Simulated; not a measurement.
Input of a run:

File input.yaml:

```yaml
crystal:
  lattice:
    - [5.26, 0.0, 0.0]
    - [0.0, 5.068, 0.0]
    - [0.0, 0.0, 5.077]
  atoms:
    - { symbol: Zr, position: [0.53, 0.733, 0.25] }
    - { symbol: Zr, position: [0.47, 0.267, 0.75] }
    - { symbol: Zr, position: [0.03, 0.267, 0.25] }
    - { symbol: Zr, position: [0.97, 0.733, 0.75] }
    - { symbol: O, position: [0.729, 0.463, 0.5] }
    - { symbol: O, position: [0.271, 0.537, 0.0] }
    - { symbol: O, position: [0.229, 0.537, 0.5] }
    - { symbol: O, position: [0.771, 0.463, 0.0] }
    - { symbol: O, position: [0.861, 0.932, 0.394] }
    - { symbol: O, position: [0.139, 0.068, 0.894] }
    - { symbol: O, position: [0.361, 0.068, 0.394] }
    - { symbol: O, position: [0.639, 0.932, 0.894] }
kpoints:
  mp_grid: { grid: [5, 5, 5] }
  band_path:
    path:
      - [0.0, 0.0, 0.0]
      - [0.0, 0.5, 0.0]
      - [0.0, 0.5, 0.5]
      - [0.0, 0.0, 0.5]
      - [0.0, 0.0, 0.0]
      - [0.5, 0.0, 0.0]
      - [0.5, 0.5, 0.0]
      - [0.5, 0.5, 0.5]
    npoints: 8
scf:
  occupations: { method: fermi_dirac, width: 0.05 }
hamiltonian:
  xc: pbesol
  pseudopotentials: { kind: all_electron, lapw: { basis_error: 0.002 } }
output:
  forces: true
  stress: true
  eigenvalues: true
```

Potentials or basis: all-electron LAPW, scalar-relativistic.

Run with:

```bash
$ dft run input.yaml --threads 8 --pin off --max-ram 24576MiB --backend cpu --events-out ev --progress --plain --runs-dir out
```

(1) Estimate the band gap along the path.

(2) What does it give for the band gap on the k mesh?

## Answers

(1) 3.82 eV, indirect (least direct gap 3.95 eV).

(2) 3.82 eV, indirect (least direct gap 4.02 eV).

Timing: a run of the PBEsol band structure behind this (12 atoms in its input) needed 71 s of wall time on 8 threads of Intel Xeon at 2.7 GHz, with a peak memory of 1.7 GiB. The host was shared, and the program was a development build.
